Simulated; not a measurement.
BeCrO4: a run for the field gradients

```yaml
crystal:
  lattice:
    - [8.516963, 0.0, 0.0]
    - [0.0, 5.279256, 0.0]
    - [-4.143514, 0.0, 7.601067]
  atoms:
    - { symbol: Be, position: [0.795134, 0.91544, 0.212077], spin: 2.0 }
    - { symbol: Be, position: [0.204866, 0.41544, 0.287923] }
    - { symbol: Be, position: [0.795134, 0.58456, 0.712077] }
    - { symbol: Be, position: [0.204866, 0.08456, 0.787923] }
    - { symbol: Cr, position: [0.277261, 0.90419, 0.169679] }
    - { symbol: Cr, position: [0.722739, 0.40419, 0.330321] }
    - { symbol: Cr, position: [0.277261, 0.59581, 0.669679] }
    - { symbol: Cr, position: [0.722739, 0.09581, 0.830321] }
    - { symbol: O, position: [0.257893, 0.985098, 0.973828] }
    - { symbol: O, position: [0.516874, 0.372637, 0.190213] }
    - { symbol: O, position: [0.169635, 0.626669, 0.149768] }
    - { symbol: O, position: [0.815006, 0.631764, 0.260856] }
    - { symbol: O, position: [0.483126, 0.872637, 0.309787] }
    - { symbol: O, position: [0.184994, 0.131764, 0.239144] }
    - { symbol: O, position: [0.830365, 0.126669, 0.350232] }
    - { symbol: O, position: [0.742107, 0.485098, 0.526172] }
    - { symbol: O, position: [0.257893, 0.514902, 0.473828] }
    - { symbol: O, position: [0.169635, 0.873331, 0.649768] }
    - { symbol: O, position: [0.815006, 0.868236, 0.760856] }
    - { symbol: O, position: [0.516874, 0.127363, 0.690213] }
    - { symbol: O, position: [0.184994, 0.368236, 0.739144] }
    - { symbol: O, position: [0.830365, 0.373331, 0.850232] }
    - { symbol: O, position: [0.483126, 0.627363, 0.809787] }
    - { symbol: O, position: [0.742107, 0.014902, 0.026172] }
kpoints:
  mp_grid: { grid: [3, 4, 3] }
scf:
  occupations: { method: fermi_dirac, width: 0.02 }
  max_iter: 60
hamiltonian:
  xc: pbe
  pseudopotentials: { kind: paw }
output:
  forces: true
  stress: true
  populations: true
  efg:
    quadrupole_moments_barn: { Be: 0.05288, Cr: -0.15, O: -0.02558 }
    contact_densities: true
```

```sh
dft run input.yaml --threads 1 --pin off --max-ram 2560MiB --backend cpu --events-out ev --progress --plain --runs-dir out
```

Problem. What happens when this input is run?

Solution. The input was rejected before any iteration. The input holds a moment without spin polarisation. The program says:

```
Error: inconsistent input (magnetization.spin_polarized): false but per-atom `spin:`, `per_species`, `initial_magnetization`, `magnetic_field`, or `spin_locking` is set
```

Against a sound input the change was `crystal.atoms[0].spin`: not typed → 2.0; `scf.max_iter`: not typed → 60.

With the sound settings the run converges and gives V_zz (10²¹ V/m²) Be 1.10 (η 0.15), Cr -1.48 (η 0.50), O9 4.91 (η 0.52), O10 1.00 (η 0.59), O11 4.84 (η 0.46), O12 4.85 (η 0.72); a site carries the number of its first atom in the input. The largest force is 0.7 eV/Å, so the atoms aren't at the calculated equilibrium and relaxing them would move these values.
